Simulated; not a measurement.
**Na₃ScCl₆: Field gradients at the nuclei**

The cell is a computed structure from the Materials Project (it need not be an observed phase), atoms as given.

```
CELL_PARAMETERS angstrom
6.64925 0.00000 0.00000
0.00000 7.13071 0.00000
-6.54327 0.00000 9.86133
ATOMIC_POSITIONS crystal
Na 0.71208 0.91807 0.24278
Na 0.71208 0.58193 0.74278
Na 0.28792 0.08193 0.75722
Na 0.28792 0.41807 0.25722
Na 0.50000 0.00000 0.50000
Na 0.50000 0.50000 0.00000
Sc 0.00000 0.50000 0.50000
Sc 0.00000 0.00000 0.00000
Cl 0.90228 0.55587 0.26549
Cl 0.90228 0.94413 0.76549
Cl 0.09772 0.44413 0.73451
Cl 0.09772 0.05587 0.23451
Cl 0.24106 0.79646 0.57550
Cl 0.24106 0.70354 0.07550
Cl 0.75894 0.20354 0.42450
Cl 0.75894 0.29646 0.92450
Cl 0.63106 0.67768 0.43726
Cl 0.63106 0.82232 0.93726
Cl 0.36894 0.32232 0.56274
Cl 0.36894 0.17768 0.06274
```

Sites (sets of like atoms) are named by element and the number of their first atom in this list.

The numbers come from a DFT calculation (PBE, plane waves and PAW, scalar-relativistic, 420 eV cutoff, Γ-centred 5×4×3 k-points, Fermi–Dirac smearing 0.02 eV).

C_Q = eQV_zz/h, which is 24.18 MHz for Q = 1 b and V_zz = 10²¹ V/m²; η = (V_xx − V_yy)/V_zz. Directions are in the Cartesian axes of the cell vectors above, for the atom listed; none is given where the gradient is under 0.02 or η is above 0.95.

```
site  first atom                                               first shell  V_zz (10²¹ V/m²)     η  direction of V_zz (x, y, z)
 Na1           1                  6 Cl at 2.79–3.15 Å; also 1 Cl at 3.42 Å             -0.46  0.90             -0.34 0.93 -0.13
 Na5           5                                       6 Cl at 2.70–2.81 Å              0.25  0.69               0.28 0.10 0.95
  Sc           7                                       6 Cl at 2.48–2.51 Å             -0.48  0.40              0.68 -0.59 0.43
 Cl9           9                       1 Sc at 2.51 Å, 3 Na at 2.80–2.82 Å              5.24  0.61             -0.31 -0.10 0.94
Cl13          13                       1 Sc at 2.50 Å, 3 Na at 2.75–3.04 Å              5.99  0.23               0.44 0.85 0.28
Cl17          17  1 Sc at 2.48 Å, 2 Na at 2.70–2.79 Å; also 1 Na at 3.15 Å              4.87  0.15              0.80 -0.58 0.16
```

At Cl9, Cl13 and Cl17 V_zz points along its shortest bond, to Sc (within 7°) in each case.

Cost: the run behind this (20 atoms in its input) took 77 s of wall time on one thread of Arm Neoverse V2. The command was `dft run input.yaml --threads 1 --pin off --max-ram 2560MiB --backend cpu --events-out ev --progress --plain --runs-dir out`. The host was shared, and the program was a development build.
